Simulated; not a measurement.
Crystal: AlFe3.

```
Fe Al
1.0
     0.00000    2.88714    2.88714
     2.88714    0.00000    2.88714
     2.88714    2.88714    0.00000
Fe Al
3 1
Direct
  0.75000 0.75000 0.75000
  0.25000 0.25000 0.25000
  0.50000 0.50000 0.50000
  0.00000 0.00000 0.00000
```

The cell comes from a database or a generator and needn't be the stable form of this composition.

Base run:

| Property | Result |
| --- | --- |
| Program | unnamed code |
| Functional | r2SCAN |
| Potentials or basis | all-electron LAPW, scalar-relativistic |
| Cutoff | 280 eV (chosen from the basis error) |
| Basis error allowed | 0.002 eV/atom |
| k mesh | 8 × 8 × 8 |
| Occupations | fermi-dirac, width 0.05 eV |
| Spin | collinear spin, ferromagnetic start |
| Starting moments | [3.0, 3.0, 3.0, 0.0] μB |

Its results: pressure 1.1 GPa; net moment 7.44 μB per cell; site moments Fe +2.65, +2.63; Al -0.15 μB.

The run is repeated on the same cell with these changes: functional from r2SCAN to LDA. What comes out?

Pressure -16.7 GPa; net moment 5.90 μB per cell; site moments Fe +1.86, +2.40; Al -0.09 μB.

Wall time of the runs with 4 atoms in the input: LDA band structure, 28 s; r2SCAN band structure, 41 s. They ran on 4 threads of AMD EPYC 7R43 (Zen 3). Each time covers all that its run computed. The hosts were shared, and the program was a development build.
